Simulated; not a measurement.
# TlGaTe2: one candidate structure

Where does TlGaTe2 go from the start given, structure reported for this formula (I4/mcm, No. 140)?

Program: an electronic-structure code. Level of theory: DFT PBE, scalar-relativistic, plane waves, PAW. These are calculated values, not measurements.

### Step 1. Starting point

The structure is tetragonal, space group I4/mcm (No. 140). The conventional cell has a = 8.429 Å, b = 8.429 Å, c = 6.865 Å, α = 90.00°, β = 90.00°, γ = 90.00°. Tl (site symmetry 422) has 2 Tl at 3.43 Å and 8 Te at 3.57 Å in its first shell of neighbours. Ga (site symmetry -42m) is surrounded by 4 Te at 2.66 Å. Te (site symmetry m2m) has 2 Ga at 2.66 Å and 4 Tl at 3.57 Å in its first shell of neighbours.

Structure file:

```cif
data_structure
_symmetry_space_group_name_H-M 'I4/mcm'
_symmetry_Int_Tables_number 140
_cell_length_a 8.4290
_cell_length_b 8.4290
_cell_length_c 6.8650
_cell_angle_alpha 90.000
_cell_angle_beta 90.000
_cell_angle_gamma 90.000
_cell_volume 487.74
loop_
_atom_site_label
_atom_site_type_symbol
_atom_site_symmetry_multiplicity
_atom_site_Wyckoff_symbol
_atom_site_fract_x
_atom_site_fract_y
_atom_site_fract_z
_atom_site_occupancy
Tl1 Tl 4 a 0.00000 0.00000 0.25000 1
Ga1 Ga 4 b 0.00000 0.50000 0.25000 1
Te1 Te 8 h 0.17000 0.67000 0.00000 1
```

### Step 2. Quick check of gap, pressure and forces

Contents of input.yaml:

```yaml
crystal:
  lattice:
    - [-4.2145, 4.2145, 3.4325]
    - [4.2145, -4.2145, 3.4325]
    - [4.2145, 4.2145, -3.4325]
  atoms:
    - { symbol: Tl, position: [0.75, 0.75, 0.0] }
    - { symbol: Tl, position: [0.25, 0.25, 0.0] }
    - { symbol: Ga, position: [0.25, 0.75, 0.5] }
    - { symbol: Ga, position: [0.75, 0.25, 0.5] }
    - { symbol: Te, position: [0.17, 0.67, 0.84] }
    - { symbol: Te, position: [0.67, 0.83, 0.5] }
    - { symbol: Te, position: [0.83, 0.33, 0.16] }
    - { symbol: Te, position: [0.33, 0.17, 0.5] }
basis:
  ecutwfc: 420
kpoints:
  mp_grid: { grid: [4, 4, 4] }
hamiltonian:
  xc: pbe
scf:
  occupations: { method: gaussian, width: 0.1 }
  lower_state_search: "off"
output:
  forces: true
  stress: true
  eigenvalues: true
```

On the command line:

```sh
$ dft run input.yaml --threads 1 --pin off --max-ram 2560MiB --backend cpu --events-out ev --progress --plain --runs-dir out
```

Output, cut to the lines that bear on the results:

```text
Warning: RAYON_NUM_THREADS=1 ignored (pool sized by the plan → 1); use --threads N
[...]
Pseudopotentials: kind: paw
Pseudopotential: Tl, paw, valence charge 13, recommended cutoff 420 eV (normal), Tl.paw
Pseudopotential: Ga, paw, valence charge 13, recommended cutoff 420 eV (normal), Ga.paw
Pseudopotential: Te, paw, valence charge 16, recommended cutoff 420 eV (normal), Te.paw
Functional definition: PBE
[...]
Crystal: 8 atoms, lattice volume = 243.872 Å³
Basis set: ecut = 420 eV, 4723 PW (Γ), exchange–correlation on 96×96×96 points (8 copies of the dense FFT grid, shifted against one another)
Bands: 70, of which v1, the nominal top of the filled ones, is band 58 counted from 1 (57 counted from 0)
[...]
Entropy (-TS):   -0.000008 eV (-0.001 meV/atom)
Fermi energy:    8.442580 eV
[...]
--- Forces (eV/Å), atoms counted from 1 ---
  atom   1  Tl    -0.00000000    -0.00000000     0.00000000
  atom   2  Tl    -0.00000000    -0.00000000     0.00000000
  atom   3  Ga     0.00000000     0.00000000     0.00000000
  atom   4  Ga    -0.00000000     0.00000000     0.00000000
  atom   5  Te     0.13249116     0.13249116     0.00000000
  atom   6  Te    -0.13249116     0.13249116     0.00000000
  atom   7  Te    -0.13249116    -0.13249116     0.00000000
  atom   8  Te     0.13249116    -0.13249116     0.00000000
[...]
--- Stress (GPa, compression-positive) ---
        1.928867       0.000000       0.000000
        0.000000       1.928867      -0.000000
        0.000000      -0.000000       1.732079
  P = ⅓ Tr σ = 1.8633 GPa (18.633 kbar)
--- Band table (eV; the first three rows and the last of 13) ---
[...]
```

It took 12 s on 1 thread of Arm Neoverse V2, shared host; peak memory 0.57 GiB.

Read-out: pressure 1.9 GPa, largest force 0.19 eV/Å, gap on this mesh 0.46 eV. By this gap the next run takes a mesh of 8×8×8 and a smearing of 0.02 eV.

[end of part 1 of 3]
